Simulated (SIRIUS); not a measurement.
# TaS2 (R3m) in SIRIUS: reference runs

How does TaS2 come out in PBEsol? The cell is run as given.

All numbers are computed with SIRIUS 7.12.0; they aren't measurements. Logs are shortened: lines on timing, memory, paths and dates and some standing lists are left out, and cuts for length are marked. The log counts tension as positive stress, the text compression.

**1. The structure**

It takes space group R3m (No. 160, trigonal). The conventional cell has a = 3.338 Å, b = 3.338 Å, c = 18.985 Å, α = 90.00°, β = 90.00°, γ = 120.00°. Ta (site symmetry 3m) has 6 S at 2.47 Å as nearest neighbours. S (site symmetry 3m) is surrounded by 3 Ta at 2.47 Å. S (site symmetry 3m) has 3 Ta at 2.47 Å as nearest neighbours.

Measurements of this composition are mostly on another form, of space group No. 194.

**2. Single point, PBEsol**

Contents of sirius.json:

```json
{
  "control": {
    "processing_unit": "cpu",
    "verbosity": 2,
    "num_bands_to_print": 20,
    "print_forces": true,
    "print_stress": true
  },
  "parameters": {
    "electronic_structure_method": "pseudopotential",
    "xc_functionals": ["XC_GGA_X_PBE_SOL", "XC_GGA_C_PBE_SOL"],
    "gk_cutoff": 7.7,
    "pw_cutoff": 15.4,
    "ngridk": [9, 9, 9],
    "shiftk": [0, 0, 0],
    "smearing": "fermi_dirac",
    "smearing_width": 0.0018374661,
    "num_bands": 20,
    "num_mag_dims": 0,
    "num_dft_iter": 100,
    "energy_tol": 1e-08,
    "density_tol": 1e-06
  },
  "iterative_solver": {
    "type": "davidson",
    "min_tolerance": 1e-10
  },
  "mixer": {
    "type": "anderson",
    "beta": 0.7,
    "max_history": 8
  },
  "settings": {
    "tol_ne": 1e-10,
    "pseudo_grid_cutoff": 6.5
  },
  "unit_cell": {
    "lattice_vectors": [
      [3.153599553073, 1.820731550884, 11.958968475232],
      [-3.153599553073, 1.820731550884, 11.958968475232],
      [0.0, -3.641463101768, 11.958968475232]
    ],
    "atom_coordinate_units": "lattice",
    "atom_types": ["Ta", "S"],
    "atom_files": {
      "Ta": "Ta.json",
      "S": "S.json"
    },
    "atoms": {
      "Ta": [
        [0.16674899, 0.16674899, 0.16674899]
      ],
      "S": [
        [0.41844593, 0.41844593, 0.41844593],
        [0.58180508, 0.58180508, 0.58180508]
      ]
    }
  }
}
```

Potentials or basis: PseudoDojo 0.4.1 PBEsol standard (scalar relativistic).

Launch:

```sh
> upf_to_json Ta.upf
> upf_to_json S.upf
> OMP_NUM_THREADS=1 sirius.scf --input=sirius.json --output=out.json --task=0
```

Output:

```text
[info] SIRIUS version : 7.12.0
[info] number of MPI ranks           : 1
[info] MPI grid                      : 1 1
[info] maximum number of OMP threads : 1
[fft] FFT context for density and potential
[fft] =====================================
[fft]   comm size                             : 1
[fft]   plane wave cutoff                     : 15.4
[fft]   grid size                             : 64 64 64   total : 262144
[fft]   grid limits                           : -31 32   -31 32   -31 32
[fft]   number of G-vectors within the cutoff : 12741
[fft]   local number of G-vectors             : 12741
[fft]   number of G-shells                    : 2446
[fft] FFT context for coarse grid
[fft] =====================================
[fft]   comm size                             : 1
[fft]   plane wave cutoff                     : 15.4
[fft]   grid size                             : 64 64 64   total : 262144
[fft]   grid limits                           : -31 32   -31 32   -31 32
[fft]   number of G-vectors within the cutoff : 12741
[fft]   local number of G-vectors             : 12741
[fft]   number of G-shells                    : 2446
[unit cell] lattice vectors
[unit cell]   a1 :       3.1535995531      1.8207315509     11.9589684752
[unit cell]   a2 :      -3.1535995531      1.8207315509     11.9589684752
[unit cell]   a3 :       0.0000000000     -3.6414631018     11.9589684752
[unit cell] reciprocal lattice vectors
[unit cell]   b1 :       0.9961926366      0.5751520869      0.1751317521
[unit cell]   b2 :      -0.9961926366      0.5751520869      0.1751317521
[unit cell]   b3 :       0.0000000000     -1.1503041738      0.1751317521
[unit cell] unit cell volume :       412.00020759 [a.u.^3]
[unit cell] 1/sqrt(omega)    :         0.04926645
[unit cell] MT volume        :         0.00000000 ( 0.00%)
[unit cell] IT volume        :       412.00020759 (100.00%)
[unit cell] number of atom types : 2
[unit cell] type id : 0 symbol : Ta mt_radius :  14.310000 num_atoms : 1
[unit cell] type id : 1 symbol :  S mt_radius :  11.450000 num_atoms : 2
[unit cell] total number of atoms : 3
[unit cell] number of symmetry classes : 3
[unit cell] number of PAW atoms : 0
[unit cell] atom id  type id  class id             position                      vector_field
[unit cell] ------------------------------------------------------------------------------------------
[unit cell]      0        0        0      0.16675   0.16675   0.16675      0.00000   0.00000   0.00000
[unit cell]      1        1        1      0.41845   0.41845   0.41845      0.00000   0.00000   0.00000
[unit cell]      2        1        2      0.58181   0.58181   0.58181      0.00000   0.00000   0.00000
[unit cell] atom id         position (Cartesian, a.u.)
[unit cell] ---------------------------------------------
[unit cell]      0       0.000000    0.000000    5.982438
[unit cell]      1       0.000000    0.000000   15.012545
[unit cell]      2       0.000000    0.000000   20.873366
[unit cell] class id : 0 atom id : 0
[unit cell] class id : 1 atom id : 1
[unit cell] class id : 2 atom id : 2
[unit cell] minimum bond length:     4.673166
[unit cell] total number of pseudo wave-functions: 18
[sym] space group number   : 160
[sym] international symbol : R3m
[sym] Hall symbol          : R 3 -2"
[sym] space group transformation matrix :
[sym]   0.3333  0.3333 -0.6667
[sym]   0.6667 -0.3333 -0.3333
[sym]  -0.3333 -0.3333 -0.3333
[sym] space group origin shift :
[... 306 lines left out ...]
[diagonalize] ik:    1   -2.177863   -0.946250   -0.943422   -0.942407   -0.192160   -0.129955    0.107114    0.210521    0.234665    0.250572    0.260306    0.304143    0.344139    0.431241    0.439320    0.442363    0.451019    0.516346    0.634276    0.647368
[diagonalize] ik:    2   -2.177717   -0.946715   -0.945623   -0.943168   -0.174888   -0.126105    0.126631    0.175344    0.216122    0.240070    0.249234    0.293873    0.326500    0.422708    0.437545    0.455936    0.476966    0.569109    0.636951    0.660449
[diagonalize] ik:    3   -2.177550   -0.950391   -0.944908   -0.944028   -0.152679   -0.121240    0.127060    0.163303    0.185021    0.222063    0.264961    0.280385    0.306187    0.437746    0.440929    0.477178    0.497414    0.564555    0.608276    0.633042
[diagonalize] ik:    4   -2.177442   -0.952751   -0.944587   -0.944439   -0.135900   -0.117779    0.108657    0.161238    0.175653    0.212033    0.273463    0.274161    0.306794    0.450623    0.458806    0.485480    0.506378    0.521547    0.591531    0.620155
[diagonalize] ...
[diagonalize] ik:   80   -2.177761   -0.945814   -0.945610   -0.943054   -0.175258   -0.135681    0.149156    0.184061    0.209621    0.237919    0.241858    0.276846    0.337801    0.430360    0.436013    0.453674    0.477093    0.574382    0.638545    0.667078
[diagonalize] ik:   81   -2.177605   -0.948823   -0.945143   -0.944134   -0.155885   -0.129171    0.149099    0.173377    0.186195    0.215340    0.247432    0.272992    0.314750    0.431373    0.448730    0.459758    0.503953    0.591974    0.642402    0.660435
[diagonalize] ik:   82   -2.177717   -0.946715   -0.945624   -0.943168   -0.169830   -0.134149    0.153120    0.175887    0.198993    0.241807    0.247727    0.266046    0.328436    0.432850    0.444038    0.452801    0.481644    0.585366    0.631401    0.655540
[diagonalize] ik:   83   -2.177921   -0.946498   -0.942105   -0.942105   -0.193142   -0.141778    0.128715    0.228273    0.228273    0.236818    0.271474    0.271474    0.377065    0.439731    0.439731    0.442837    0.442837    0.496239    0.617022    0.684737
[diagonalize] ik:   84   -2.177863   -0.946251   -0.943422   -0.942407   -0.186675   -0.139938    0.137255    0.209683    0.223052    0.233862    0.261666    0.272715    0.361140    0.436295    0.438353    0.446254    0.453696    0.527034    0.644122    0.665735
[find] Charges and magnetic moments
[find] --------------------------------------------------------------------------------
[find] total charge          : 25.000000
[find] Energy
[find] --------------------------------------------------------------------------------
[find] valence_eval_sum               :      -7.81593983
[find] <rho|V^{XC}>                   :     -16.24551182
[find] <rho|E^{XC}>                   :     -20.99833126
[find] <mag|B^{XC}>                   :       0.00000000
[find] <rho|V^{H}>                    :      45.75938650
[find] one-electron contribution      :     -37.32981451 (Ha),     -74.65962903 (Ry)
[find] hartree contribution           :      22.87969325
[find] xc contribution                :     -20.99833126
[find] ewald contribution             :     -51.78922573
[find] PAW contribution               :       0.00000000
[find] smearing (-TS)                 :      -0.00070128
[find] SCF correction                 :      -0.00000099
[find] Total energy                   :     -87.23767925 (Ha),    -174.47535849 (Ry)
[find] Free energy (E-TS)             :     -87.23838053 (Ha),    -174.47676106 (Ry)
[find] band gap (eV)                  :       0.00000000
[find] Efermi                         :       0.31912711
[find] iteration : 14, RMS (target) : 5.6535e-07 (1.0000e-06) , energy difference (target) : 3.4237e-10 (1.0000e-08)
[find] bands are converged : true
[find] iterative solver converged : false
[find] converged after 15 SCF iterations!
[find] Charges and magnetic moments
[find] --------------------------------------------------------------------------------
[find] total charge          : 25.000000
[find] Energy
[find] --------------------------------------------------------------------------------
[find] valence_eval_sum               :      -7.81593983
[find] <rho|V^{XC}>                   :     -16.24551182
[find] <rho|E^{XC}>                   :     -20.99833126
[find] <mag|B^{XC}>                   :       0.00000000
[find] <rho|V^{H}>                    :      45.75938650
[find] one-electron contribution      :     -37.32981451 (Ha),     -74.65962903 (Ry)
[find] hartree contribution           :      22.87969325
[find] xc contribution                :     -20.99833126
[find] ewald contribution             :     -51.78922573
[find] PAW contribution               :       0.00000000
[find] smearing (-TS)                 :      -0.00070128
[find] SCF correction                 :      -0.00000099
[find] Total energy                   :     -87.23767925 (Ha),    -174.47535849 (Ry)
[find] Free energy (E-TS)             :     -87.23838053 (Ha),    -174.47676106 (Ry)
[find] band gap (eV)                  :       0.00000000
[find] Efermi                         :       0.31912711
[ground_state] === stress tensor components [kbar] ===
[ground_state] === stress_kin ===
[ground_state] -11759.006318    0.000000    0.000000
[ground_state]     0.000000-11759.006318   -0.000000
[ground_state]     0.000000   -0.000000-11887.950114
[ground_state] === stress_har ===
[ground_state] -11378.851846   -0.000000    0.000000
[ground_state]    -0.000000-11378.851846    0.000000
[ground_state]     0.000000    0.000000 6419.271938
[ground_state] === stress_ewald ===
[ground_state]  4805.306624   -0.000000   -0.000000
[ground_state]    -0.000000 4805.306624    0.000000
[ground_state]    -0.000000    0.00000027372.169735
[ground_state] === stress_vloc ===
[ground_state] 22442.833800   -0.000000   -0.000000
[ground_state]    -0.00000022442.833800   -0.000000
[ground_state]    -0.000000   -0.000000-17783.460067
[ground_state] === stress_xc ===
[ground_state] -3345.353526    0.000000    0.000000
[ground_state]     0.000000-3345.353526   -0.000000
[ground_state]     0.000000   -0.000000-3343.710039
[ground_state] === stress_core ===
[ground_state]  6895.450387   -0.000000    0.000000
[ground_state]    -0.000000 6895.450387    0.000000
[ground_state]     0.000000    0.000000 6898.675208
[ground_state] === stress_nonloc ===
[ground_state] -7624.745259    0.000000    0.000000
[ground_state]     0.000000-7624.745259    0.000000
[ground_state]     0.000000    0.000000-7661.644014
[ground_state] === stress_us_nl ===
[ground_state] -7624.745259    0.000000    0.000000
[ground_state]     0.000000-7624.745259    0.000000
[ground_state]     0.000000    0.000000-7661.644014
[ground_state] === stress_total ===
[ground_state]    35.633863   -0.000000    0.000000
[ground_state]    -0.000000   35.633863   -0.000000
[ground_state]     0.000000   -0.000000   13.352648
[ground_state] ==== total Forces in Ha/bohr =====
[ground_state] atom:    0, force:      -0.0000000     -0.0000000     -0.0000984
[ground_state] atom:    1, force:      -0.0000000     -0.0000000      0.0019996
[ground_state] atom:    2, force:      -0.0000000     -0.0000000     -0.0018992
[ground_state] ==== ultrasoft contribution from Qij =====
[ground_state] atom:    0, force:       0.0000000      0.0000000      0.0000000
[ground_state] atom:    1, force:       0.0000000      0.0000000      0.0000000
[ground_state] atom:    2, force:       0.0000000      0.0000000      0.0000000
[ground_state] ==== non-local contribution from Beta-projector =====
[ground_state] atom:    0, force:       0.0000000     -0.0000000      0.0002556
[ground_state] atom:    1, force:       0.0000000     -0.0000000      0.0919916
[ground_state] atom:    2, force:      -0.0000000     -0.0000000     -0.0911797
[ground_state] ==== contribution from local potential =====
[ground_state] atom:    0, force:      -0.0000000      0.0000000      0.0003760
[ground_state] atom:    1, force:      -0.0000000      0.0000000      6.0823104
[ground_state] atom:    2, force:       0.0000000      0.0000000     -6.0836973
[ground_state] ==== contribution from core density =====
[ground_state] atom:    0, force:       0.0000000      0.0000000     -0.0000287
[ground_state] atom:    1, force:       0.0000000      0.0000000     -0.0005138
[ground_state] atom:    2, force:      -0.0000000      0.0000000      0.0004864
[ground_state] ==== Ewald forces from ions =====
[ground_state] atom:    0, force:       0.0000000      0.0000000     -0.0007029
[ground_state] atom:    1, force:      -0.0000000      0.0000000     -6.1717890
[ground_state] atom:    2, force:       0.0000000     -0.0000000      6.1724918
[~DFT_ground_state] local op. applied: 55866
[~DFT_ground_state] evp. work count: 11272.4
[~DFT_ground_state] number of iterative solver steps: 3498
```

It took 6.2 min on 1 thread of Intel Xeon Platinum 8259CL at 2.50GHz (Skylake/Cascade Lake), shared host; peak memory 0.89 GiB.

What came out:

- Free energy: -2373.8773 eV
- Pressure: -2.8 GPa
- Largest force: 0.103 eV/Å
- Band gap on the k mesh: none (metal or under the smearing width)

Forces in eV/Å, atoms in the order of the input:
```
Ta   0.000  0.000 -0.005
S    0.000  0.000  0.103
S    0.000  0.000 -0.098
```

Stress tensor (GPa, compression positive):
```
-3.56  0.00  0.00
 0.00 -3.56  0.00
 0.00  0.00 -1.34
```

Spin-orbit coupling is left out, which matters for the levels of Ta.
